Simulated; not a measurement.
**LaP: the effect of functional**

The system is LaP.

```xyz
2
Lattice="0.0000 2.9718 2.9718 2.9718 0.0000 2.9718 2.9718 2.9718 0.0000" Properties=species:S:1:pos:R:3 pbc="T T T"
La    0.0000    0.0000    0.0000
P     2.9718    2.9718    2.9718
```

The cell isn't the ideal one: volume scaled by 0.96.

Alike in all runs:

| Item | Value |
| --- | --- |
| Program | unnamed code |
| Task | single point |
| Potentials or basis | built-in PAW |
| k mesh | 8 × 8 × 8 |
| Occupations | fermi-dirac, width 0.05 eV |
| Spin | no spin polarisation |

Task: One run gave: pressure 5.5 GPa. Which functional did it use?
A. PBEsol
B. r2SCAN
C. LDA

Result: B.

| functional | cutoff | pressure (GPa) |
| --- | --- | --- |
| LDA | 420 eV (not typed: the program's choice for these potentials) | -0.2 |
| PBEsol | 420 eV (not typed: the program's choice for these potentials) | 1.4 |
| r2SCAN | 500 eV (not typed: the program's choice for these potentials) | 5.5 |

Caveats: the PAW data sets come from PBE, with cores solved anew for the run's functional, which leaves a small shift of forces and pressure; the magnetic or orbital state may not be the lowest (some runs).

Wall times with 2 atoms in the input: LDA single point, 0.84 s on 2 threads of Arm Neoverse V1; PBEsol single point, 0.9 s on 2 threads of Arm Neoverse V1; r2SCAN single point, 4.7 s on one thread of Intel Xeon at 2.3 GHz. This isn't a like-for-like benchmark. The hosts were shared, so the times are rough. The program was a development build.
